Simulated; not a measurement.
Input and command of a plane-wave DFT calculation:

```yaml
crystal:
  lattice:
    - [0.0, 2.995, 2.995]
    - [2.995, 0.0, 2.995]
    - [2.995, 2.995, 0.0]
  atoms:
    - { symbol: Bi, position: [0.0, 0.0, 0.0] }
    - { symbol: Se, position: [0.5, 0.5, 0.5] }
basis:
  ecutwfc: 420
kpoints:
  mp_grid: { grid: [12, 12, 12] }
hamiltonian:
  xc: pbe
scf:
  occupations: { method: gaussian, width: 0.1 }
output:
  forces: true
  stress: true
  eigenvalues: true
  write_density: true
  write_potential: true
  elf: true
  volumetric_format: npy
relax:
  adjacent_minimum: "off"
  f_tol: 0.005
  max_steps: 80
  cell: { stress_tol: 0.05 }
```

```bash
dft run input.yaml --threads 1 --pin off --max-ram 2560MiB --backend cpu --events-out ev --progress --plain --runs-dir out
```

Processor: AMD EPYC 9R45 96-Core Processor (Zen 5), 1 thread, on a host shared with other jobs.

Question: Estimate time, memory and problem size.

Answer: About 7.5 s on 1 thread of AMD EPYC 9R45 96-Core Processor (Zen 5), with other jobs on the host, peak memory 0.43 GiB. It solves 20 bands at 72 k points (the mesh reduced by the symmetry that the task leaves, which can be less than the crystal's) with about 1139 plane waves (on the last cell), in 32 SCF iterations over 5 ionic steps.
